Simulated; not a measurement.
Crystal: NaTiO2.

```xyz
4
Lattice="1.5066 0.8698 5.3990 -1.5066 0.8698 5.3990 0.0000 -1.7397 5.3990" Properties=species:S:1:pos:R:3 pbc="T T T"
Ti    0.0000    0.0000    8.0986
Na    0.0000    0.0000    0.0000
O     0.0000    0.0000    3.8257
O     0.0000    0.0000   12.3714
```

The cell comes from a database or a generator and needn't be the stable form of this composition.

Below is the output of the program for this cell. Logs are shortened: lines on timing, memory, paths and dates and some standing lists are left out, and cuts for length are marked.

```text
Warning: RAYON_NUM_THREADS=2 ignored (pool sized by the plan → 2); use --threads N
The last accepted step is kept in <dir> (removed where the run ends without a failure and the disk answers)
LAPW: plane waves up to 9.708 Å⁻¹, error target 2.0e-3 eV per atom; small_component_spin mean_spin; O in spheres of 0.929 Å, 8 of its electrons in bands, Dirac shells []; Na in spheres of 1.082 Å, 9 of its electrons in bands, Dirac shells []; Ti in spheres of 1.082 Å, 20 of its electrons in bands, Dirac shells [] (how accurate: hamiltonian.pseudopotentials.lapw.basis_error, Limitations)
Engine: dft, x86_64-unknown-linux-gnu
Pseudopotentials: kind: all_electron
Pseudopotential: Ti, LAPW, valence charge 20, lapw/all_electron/scalar/gaussian/Ti, Koelling and Harmon's equation, gaussian nucleus
Pseudopotential: Na, LAPW, valence charge 9, lapw/all_electron/scalar/gaussian/Na, Koelling and Harmon's equation, gaussian nucleus
Pseudopotential: O, LAPW, valence charge 8, lapw/all_electron/scalar/gaussian/O, Koelling and Harmon's equation, gaussian nucleus
Functional definition: PBEsol
  exchange = pbesol_x
  correlation = pbesol_c
Crystal: 4 atoms, lattice volume = 42.452 Å³
Basis set: ecut = 359.05152397064523 eV, 659 PW (Γ), FFT grids on a1−a3, a2−a3, a3, exchange–correlation at level 2
Bands: 27, of which v1, the nominal top of the filled ones, is band 23 counted from 1 (22 counted from 0)
Symmetry: 12 space group operations
Space group: R-3m (ITA 166), of the structure as read, at distance tolerance 3.5e-5 Å
k-points: 116 of 1000
Non-local potential: Ti, projectors of the file, none
Non-local potential: Na, projectors of the file, none
Non-local potential: O, projectors of the file, none
Initial density: superposition of atomic densities (chi_scale 0.1, normalization cell, long waves kept (reshape's long-wave potential 0.08 eV rms))
Initial wavefunctions: plane waves of lowest kinetic energy (no species holds an atomic orbital)
Functional: x = pbesol(κ = 0.804, μ = 0.12345679012345678), c = pbesol(β = 0.046)
iter 1 solved again at ethr=1.59e-2 eV; its pass at ethr=1.00e-1 eV (dr2=7.16e0 eV) is discarded
SCF iter   1: F=—  HF=-31709.126209 eV  |F-HF|=—  |Δ(HF+E_count)|=         —  Δρ=1.19e-1  dr2=7.15e0  ethr=1.59e-2  ⟨swp⟩=2.0  Hψ=20060  notcnv=0
preconditioner: auto → Kerker (q_TF=auto, 2.755 Å⁻¹)  [metal: Δε(μ)=0.012 eV  Ē_g=16.123 eV  σ=0.050 eV  W_gap=0.06  n_scr=16 (ndim 8)  ℏωp=27.3 eV  f_vac=0.000  D(μ)=2.53/eV (n_scr^D=28)]
SCF iter   2: F=—  HF=-31706.276852 eV  |F-HF|=—  |Δ(HF+E_count)|=    2.85e0  Δρ=3.31e-2  dr2=9.75e-1  ethr=1.59e-2  ⟨swp⟩=3.0  Hψ=9970  notcnv=0
SCF iter   3: F=—  HF=-31705.875124 eV  |F-HF|=—  |Δ(HF+E_count)|=   4.02e-1  Δρ=3.65e-2  dr2=8.32e-1  ethr=2.17e-3  ⟨swp⟩=3.0  Hψ=10525  notcnv=0
SCF iter   4: F=—  HF=-31705.822484 eV  |F-HF|=—  |Δ(HF+E_count)|=         —  Δρ=1.68e-2  dr2=3.53e-1  ethr=1.85e-3  ⟨swp⟩=3.0  Hψ=9751  notcnv=0
the basis was enlarged: its passes take 41.1 KiB over the memory plan, 2 of 2 planned eigensolver slots
[... 65 lines left out ...]
SCF converged after 2 iterations
Free energy (F): -31705.635924 eV
Harris-Foulkes:  -31705.635924 eV  (|F-HF|=2.55e-8)
Internal energy: -31705.621616 eV  (E = F + TS)
E sigma→0 (E₀):  -31705.628770 eV
Entropy (-TS):   -0.014308 eV (-3.577 meV/atom)
Fermi energy:    13.009841 eV
--- Per-component energies (eV) ---
  E_band       = -5857.014235
  E_kinetic    = 31926.283293
  E_xc         = -1958.595853
  E_electrostatic = -61673.309056  (all electrons and nuclei)
  E_smearing   = -0.014308  (= −TS)
  E_closure    = 0.000000  (closes the sum)
  E_atoms      = -31676.537735  (free atoms, spherical and without spin; not in F)
  Σ components = -31705.635924   (vs F -31705.635924, Δ=0.00e0)
  Basis errors (estimates in eV, not in F): energy 6.5e-4 per atom: plane waves 5.7e-4 (3.3e-4 summed), levels above the bands 2.8e-29, relativity 5.9e-8, radial functions 8.0e-5, core shells 2.3e-10; eigenvalues (radial functions only) 5.2e-6; not estimated: angular momenta, meshes, grids; target (lapw.basis_error) 2.0e-3; muffin-tin radii O 0.901 Å, Na 1.050 Å, Ti 1.050 Å
--- Forces (eV/Å), atoms counted from 1 ---
  atom   1  Ti    -0.00000000     0.00000000     0.00000000
  atom   2  Na     0.00000000     0.00000000    -0.00000000
  atom   3  O     -0.00000000     0.00000000    -0.00013539
  atom   4  O      0.00000000    -0.00000000     0.00013539
  max |Σ_I F_I| component: 1.15e-31 eV/Å
--- Stress (GPa, compression-positive) ---
        9.992786       0.000000       0.000000
        0.000000       9.992786       0.000000
        0.000000       0.000000      10.010936
  P = ⅓ Tr σ = 9.9988 GPa (99.988 kbar)
--- Relaxed structure (5 steps of the walk, 5 accepted, 1 SCFs on fresh bases) ---
  F+E_penalty+E_count = -31705.63592371 eV   max|allowed force component| = 1.354e-4 eV/Å   (the final SCF, on the basis selected at the relaxed cell)
  cell:  # Å, volume = 38.7869 Å³
    - [1.4481195600346337, 0.8360722178047582, 5.3393208016043445]
    - [-1.4481195600346337, 0.8360722178047582, 5.3393208016043445]
    - [7.763137062615617e-33, -1.6721444356095163, 5.3393208016043445]
  atoms:
    - { symbol: Ti, position: [0.5, 0.5, 0.5] }
    - { symbol: Na, position: [7.363168125348426e-20, 7.363168125348631e-20, 7.363168125348462e-20] }
    - { symbol: O, position: [0.23845954935574745, 0.23845954935574745, 0.23845954935574745] }
    - { symbol: O, position: [0.7615404506442525, 0.7615404506442525, 0.7615404506442525] }
```

Problem. Write the input and the command behind it.

Solution. Relaxation of cell and atoms with PBEsol, no spin polarisation. The files as run (others can give the same):

input.yaml
```yaml
crystal:
  lattice:
    - [1.50659145, 0.8698309792, 5.3990454898]
    - [-1.50659145, 0.8698309792, 5.3990454898]
    - [0.0, -1.7396619584, 5.3990454898]
  atoms:
    - { symbol: Ti, position: [0.5, 0.5, 0.5] }
    - { symbol: Na, position: [0.0, 0.0, 0.0] }
    - { symbol: O, position: [0.23619639, 0.23619639, 0.23619639] }
    - { symbol: O, position: [0.76380361, 0.76380361, 0.76380361] }
kpoints:
  mp_grid: { grid: [10, 10, 10] }
scf:
  occupations: { method: fermi_dirac, width: 0.05 }
hamiltonian:
  xc: pbesol
  pseudopotentials: { kind: all_electron, lapw: { basis_error: 0.002 } }
output:
  forces: true
  stress: true
relax:
  f_tol: 0.02
  max_steps: 60
  cell: { p_target: 10 }
```

Potentials or basis: all-electron LAPW, scalar-relativistic.
The run is started by
```sh
$ dft run input.yaml --threads 2 --pin off --max-ram 8192MiB --backend cpu --events-out ev --progress --plain --runs-dir out
```

Timing: the PBEsol cell relaxation behind this (4 atoms in its input) needed 2.4 min of wall time on 2 threads of AMD EPYC (Zen 3), with a peak memory of 0.76 GiB. The host was shared, and the program was a development build.
